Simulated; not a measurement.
Pd3S: a run of the program with trial settings.

```yaml
crystal:
  lattice:
    - [3.6843544517, -2.6752412418, 0.0]
    - [3.6843544517, 2.6752412418, 0.0]
    - [0.0, 0.0, 6.41634161]
  atoms:
    - { symbol: Pd, position: [0.95935956, 0.65115434, 0.75] }
    - { symbol: Pd, position: [0.34884566, 0.04064044, 0.75] }
    - { symbol: Pd, position: [0.5, 0.5, 0.0] }
    - { symbol: Pd, position: [0.5, 0.5, 0.5] }
    - { symbol: Pd, position: [0.65115434, 0.95935956, 0.25] }
    - { symbol: Pd, position: [0.04064044, 0.34884566, 0.25] }
    - { symbol: S, position: [0.19169227, 0.80830773, 0.25] }
    - { symbol: S, position: [0.80830773, 0.19169227, 0.75] }
basis:
  ecutwfc: 420
kpoints:
  mp_grid: { grid: [5, 1, 1] }
hamiltonian:
  xc: pbe
scf:
  occupations: { method: gaussian, width: 0.013 }
  max_iter: 80
  convergence: { dr2_threshold: "1e-4 eV" }
output:
  forces: true
  stress: true
  eigenvalues: true
```

Command:

```bash
dft run input.yaml --threads 2 --pin off --max-ram 2662MiB --backend cpu --events-out ev --progress --plain --runs-dir out
```

Output, shortened (HF is the Harris–Foulkes energy, dr2 the density residual in eV):

```text
Warning: crystal.symmetry: narrowed to the stabiliser of the k-point mesh — unitary ops 8 → 4; excluded 4 operations that carry a point of the 5×1×1 mesh (shift [0, 0, 0]) off the mesh (the run samples exactly the mesh kpoints.mp_grid names, as under crystal.symmetry.detect: false, and its converged state has the mesh's symmetry, not the crystal's …
Warning: scf.convergence.dr2_threshold = 1e-4 eV is looser than this run's default, which is 1e-7 eV or tighter. The error in the forces grows as the threshold's square root, so leave the key out unless less accurate forces are enough
Warning: output.stress: scf.convergence.dr2_threshold = 1e-4 eV is looser than the 8e-10 eV advised for a printed stress (1e-10 eV for each atom of the cell: 8). What an SCF threshold leaves in a stress goes as its square root, and in the free energy as the threshold itself …
Pseudopotential: Pd, paw, valence charge 18, recommended cutoff 420 eV (normal)
Pseudopotential: S, paw, valence charge 6, recommended cutoff 420 eV (normal)
Crystal: 8 atoms, lattice volume = 126.486 Å³
Basis set: ecut = 420 eV, 2485 PW (Γ), exchange–correlation on 64×64×90 points (8 copies of the dense FFT grid, shifted against one another)
Bands: 72, of which v1, the nominal top of the filled ones, is band 60 counted from 1 (59 counted from 0)
Symmetry: 4 space group operations
k-points: 3 of 5
Initial density: superposition of atomic densities, corrected by the library's trained network
SCF iter   1: HF=-43641.175265 eV  Δρ=3.00e-2  dr2=4.30e-1
SCF iter   2: HF=-43641.081206 eV  Δρ=1.37e-2  dr2=8.88e-2
SCF iter   3: HF=-43641.056680 eV  Δρ=1.62e-3  dr2=3.31e-3
SCF iter   4: HF=-43641.056219 eV  Δρ=4.44e-4  dr2=4.30e-4
automatic band count: iteration 4 solves 69 bands in place of 72: the levels show a gap, and the empty bands left out lie too high to hold charge; the band table lists the bands solved (type scf.n_extra_bands for more)
SCF iter   5: F=-43641.056133 eV  HF=-43641.056150 eV  Δρ=1.41e-4  dr2=4.33e-5
SCF iter   6: F=-43641.056148 eV  HF=-43641.056149 eV  Δρ=4.28e-5  dr2=2.14e-6
SCF 1 converged in 6 iterations: F = -43641.056148 eV  dr2 = 2.14e-6
SCF converged after 6 iterations
Free energy (F): -43641.056148 eV
E sigma→0 (E₀):  -43641.056148 eV
Fermi energy:    16.197301 eV
--- Forces (eV/Å), atoms counted from 1 ---
  atom   1  Pd     0.46644209    -0.28068487    -0.00000000
  atom   2  Pd    -1.02136547     1.92581838     0.00000000
  atom   3  Pd    -0.00000000     0.00000000    -0.00000000
  atom   4  Pd    -0.00000000     0.00000000     0.00000000
  atom   5  Pd     1.02136547    -1.92581838    -0.00000000
  atom   6  Pd    -0.46644209     0.28068487     0.00000000
  atom   7  S     -1.17858896     1.33567423     0.00000000
  atom   8  S      1.17858896    -1.33567423    -0.00000000
--- Stress (GPa, compression-positive) ---
        8.705555       8.969377       0.000000
        8.969398       2.172325       0.000000
        0.000000       0.000000       5.230009
  P = ⅓ Tr σ = 5.3693 GPa (53.693 kbar)
```

Settings here are deliberately varied, not converged.

Of two timed runs behind this (PBE single point; inputs of 8 atoms), the shorter needed 2.2 s of wall time and the longer 7.7 s, on 2 threads (processor not recorded). The program was a development build.
